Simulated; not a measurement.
CuPt under changes of volume

One of the cells (13.644 Å³/atom); the others are scaled copies at fixed shape and fractional positions:

```
Pt Cu
1.0
     1.36230    0.78652    4.24445
    -1.36230    0.78652    4.24445
     0.00000   -1.57305    4.24445
Pt Cu
1 1
Direct
  0.50000 0.50000 0.50000
  0.00000 0.00000 0.00000
```

The cell comes from a database or a generator and needn't be the stable form of this composition.

| Property | Result |
| --- | --- |
| Program | unnamed code |
| Functional | PBE |
| Potentials or basis | all-electron LAPW, scalar-relativistic |
| Cutoff | 309 eV (chosen from the basis error) |
| Basis error allowed | 0.0005 eV/atom |
| k mesh | 11 × 11 × 11 |
| Occupations | fermi-dirac, width 0.05 eV |
| Spin | no spin polarisation |

```csv
volume (Å³/atom),energy over the lowest point (meV/atom),pressure (GPa)
12.825,73.26,21.8
13.098,41.37,15.7
13.371,19.26,10.3
13.644,?,?
13.916,0.00,1.3
14.189,0.99,-2.4
14.462,8.00,-5.7
```

**Question.** What does the run at 13.644 Å³/atom give?

**Answer.** Energy over the lowest point 5.80 meV/atom; pressure 5.6 GPa.

Worked out: A Birch-Murnaghan fit of order 3 (a polynomial in V^(-2/3)) to the other rows has its minimum at 14.01 Å³/atom with B0 = V·E''(V) = 196 GPa and B' = 5.2 at fixed shape and positions, which overstates the stiffness. It gives 5.79 meV/atom at 13.644 Å³/atom, against the run's 5.80, and -dE/dV = 5.6 GPa, against 5.6.

Energies are extrapolated to zero smearing.

Run times: 6 timed runs behind this (PBE single point; inputs of 2 atoms) took 49 to 55 s of wall time each (median 52 s), on one thread of Intel Xeon Platinum 8488C (Sapphire Rapids). Launch command: `dft run input.yaml --threads 1 --pin off --max-ram 3072MiB --backend cpu --events-out ev --progress --plain --runs-dir out`. The hosts were shared, and the program was a development build.
